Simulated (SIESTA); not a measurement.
MnSe:

```
Se Mn
1.0
     0.00000    2.91000    2.91000
     2.91000    0.00000    2.91000
     2.91000    2.91000    0.00000
Se Mn
1 1
Direct
  0.75000 0.75000 0.75000
  0.00000 0.00000 0.00000
```

Base run:

```yaml
Program: SIESTA 5.4.2
Functional: BLYP
Potentials_or_basis: PseudoDojo 0.4 standard (PBE files)
Basis: DZP (energy shift 0.003 Ry; two zetas on semicore shells)
Grid_cutoff: 800 Ry
Energy_shift: 0.003 Ry
k_mesh: 8 × 8 × 8
Occupations: fermi-dirac, width 0.05 eV
Spin: collinear spin, ferromagnetic start
Starting_moments: "[0.0, 4.0] μB"
```

Its results: band gap on the k mesh none (metal or under the smearing width); pressure 5.4 GPa; net moment 4.88 μB per cell; site moments Se +0.19; Mn +4.69 μB.

Task: The run is repeated on the same cell with these changes: functional from BLYP to PBEsol; potentials or basis from PseudoDojo 0.4 standard (PBE files) to PseudoDojo 0.4 standard (PBEsol files). What comes out?

Result: Band gap on the k mesh none (metal or under the smearing width); pressure 0.3 GPa; net moment 4.91 μB per cell; site moments Se +0.15; Mn +4.76 μB.

Caveats: short orbitals over semicore shells can move pressures by several GPa; the basis of atomic orbitals isn't converged, which shifts pressures, moduli and gaps; a cell with one magnetic atom can't hold antiferromagnetic order, which such compounds often take; semilocal functionals often make such compounds metallic where correlation or magnetic order opens a gap, which also shifts bond lengths; the potentials were made for another functional, which shifts forces and pressure (some runs).

Not every run made on this cell is shown here.

Wall time of the runs with 2 atoms in the input: BLYP band structure, 45 s on one thread of Arm Neoverse V2; PBEsol band structure, 58 s on one thread of Arm Neoverse V1. Launch command of the longer: `siesta < MnSe.fdf > MnSe.out 2>&1`. Each time covers all that its run computed. The hosts were shared with other jobs.
